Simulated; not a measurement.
TeWSe, a slab with vacuum:

```
W Te Se
1.0
     3.43710    0.00000    0.00000
    -1.71855    2.97662    0.00000
     0.00000    0.00000   24.47413
W Te Se
2 2 2
Cartesian
  1.7186 0.9922 11.0481
  0.0000 1.9844 3.6817
  0.0000 1.9844 9.1807
  0.0000 1.9844 12.9151
  1.7186 0.9922 5.3268
  1.7186 0.9922 2.0382
```

```yaml
Program: an electronic-structure code
Task: single point
Functional: PBE
Potentials_or_basis: built-in PAW
Cutoff: "420 eV (not typed: the program's choice for these potentials)"
k_mesh: 9 × 9 × 2
Occupations: fermi-dirac, width 0.05 eV
Spin: no spin polarisation
```

On this cell: largest force 0.120 eV/Å; band gap on the k mesh 0.56 eV, direct.

The same run follows on a disturbed copy (atoms moved at random, drawn with an rms of 0.05 Å):

```
W Te Se
1.0
     3.43710    0.00000    0.00000
    -1.71855    2.97662    0.00000
     0.00000    0.00000   24.47413
W Te Se
2 2 2
Direct
  0.66531 0.31441 0.45076
  0.33537 0.66603 0.14953
  0.33501 0.66203 0.37663
  0.33829 0.67482 0.52770
  0.66071 0.32745 0.21876
  0.67816 0.33301 0.08348
```

Problem. What changes?

Solution. The energy moves by +13.4 meV/atom; largest force 1.269 eV/Å; band gap on the k mesh 0.68 eV, direct.

Forces on the atoms (eV/Å):
```
W   -0.277  0.945  0.801
W    0.145 -0.097  0.951
Te   0.119 -0.366 -0.677
Te   0.158 -0.578 -0.113
Se   0.117  0.107 -0.743
Se  -0.261 -0.011 -0.219
```

Stress tensor (GPa, compression positive):
```
-0.32  0.15  0.45
 0.15  0.30 -0.14
 0.45 -0.14  0.12
```

Caveats: odd divisions of the mesh miss points on the zone boundary, where band edges often lie, so the gap on the mesh can be too wide; spin-orbit coupling is left out, which moves the levels of the heavy elements.

A k mesh can miss the band edges.

Of two timed runs behind this (PBE single point; inputs of 6 atoms), the shorter took 22 s of wall time and the longer 53 s, on 2 threads of Arm Neoverse V1. Launch command: `dft run input.yaml --threads 2 --pin off --max-ram 5120MiB --backend cpu --events-out ev --progress --plain --runs-dir out`. The hosts were shared, and the program was a development build.
